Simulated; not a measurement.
# Convex hull of C–F

The calculation used DFT PBE+D3(BJ), scalar-relativistic, plane waves, PAW. Settings: cutoff 420 eV, Γ-centred meshes spaced at most about 0.3 Å⁻¹ (2π included), Gaussian smearing. No spin polarisation.

The zero of energy is the elements' standard structures at the same level (F₂ as a molecule); no fitted shifts are applied.

All energies are static (0 K, no zero-point motion). Kohn–Sham gaps at this level usually fall short of measured ones.

Database cells and invented structures were relaxed alike (other known phases may be missing); the table has the lowest at each composition. Compounds that the Crystallography Open Database lists and that weren't computed: C37F21, C3F5, C5F4, CF. With those missing, distances from the hull are lower bounds, and a phase on this hull needn't be on the true one.

| phase | lowest structure | reached from | V (Å³/atom) | ΔE_f (eV/atom) | above hull (eV/atom, at least) | gap on mesh (eV) |
| --- | --- | --- | --- | --- | --- | --- |
| C11F7 | C2/m (No. 12) | a cell as deposited in COD | 13.3 | -0.528 | 0.388 | 2.19 |
| C9F8 | P-1 (No. 2) | a measured cell (COD) | 13.4 | -0.788 | 0.321 | 2.43 |
| C3F4 | Pbcn (No. 60) | a measured cell (COD) | 13.8 | -0.733 | 0.613 | 5.00 |
| CF4 | C2/c (No. 15) | a Materials Project cell | 14.8 | -1.884 | 0.000 | 9.12 |

On the hull of the phases computed: CF4.

C9F8 in this cell would release 0.32 eV/atom by parting into 41.2 % C + 58.8 % CF4 (shares of atoms). C11F7 in this cell would release 0.39 eV/atom by parting into 51.4 % C + 48.6 % CF4 (shares of atoms). C3F4 in this cell would release 0.61 eV/atom by parting into 28.6 % C + 71.4 % CF4 (shares of atoms). Some candidate types were left out of the draw beforehand, so a known form may be missing.
